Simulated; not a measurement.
# Will it converge? CsAu

We look at CsAu: an experimental structure (space group Pm-3m), with 2 atoms per cell. Source: COD entry 1517937, which need not be the ambient phase.

```yaml
crystal:
  lattice:
    - [4.25800, 0.00000, 0.00000]
    - [0.00000, 4.25800, 0.00000]
    - [0.00000, 0.00000, 4.25800]
  atoms:
    - { symbol: Au, position: [0.00000, 0.00000, 0.00000] }
    - { symbol: Cs, position: [0.50000, 0.50000, 0.50000] }
```

Numbers behind element symbols give the atom's place in this list.

The calculation used DFT, PBEsol, PAW, plane waves, scalar-relativistic.

| Item | Value |
| --- | --- |
| Plane-wave cutoff | 420 eV |
| k-point mesh | 6×6×6 (Γ-centred) |
| Occupations | Fermi–Dirac smearing, 0.05 eV |
| Valence electrons | 28 |
| Spin | off |

The starting density is a sum of atomic densities corrected by a trained network, so it is already close to self-consistency.

Gaps of semilocal functionals run low against measured ones.

Default run: converged in 6 iterations, with a gap of 0.89 eV on the k-mesh. The search for lower states is off, and runs that name a mixer don't switch to direct minimisation.

Problem. Change to Broyden, β 0.7, history 3, no preconditioner (limit 80 iterations). Does it converge, and to what?

Solution. Converged in 6 iterations: the same free energy.

Problem. What happens with fixed occupations (limit 80 iterations)?

Solution. Converged in 6 iterations: free energy unchanged, zero-width estimate unchanged.

Problem. Change to negative β. Does it converge, and to what?

Solution. Input refused. invalid value for `scf.mixing.beta`: must be finite and in (0, 1]; got -0.3

Problem. Change to linear mixing, β 1.0, Kerker (limit 80 iterations). Does it converge, and to what?

Solution. Converged in 14 iterations: the same free energy.

Launched as:
```sh
dft run input.yaml --threads 2 --pin off --max-ram 5120MiB --backend cpu --events-out ev --progress --plain --runs-dir out
```

Machine: 2 threads of AMD EPYC (Zen 3), on a shared host.

Problem. About how long does the default run take there, and how much memory does it need?

Solution. 4.5 s, 0.36 GiB (6 iterations, 20 k-points after symmetry).
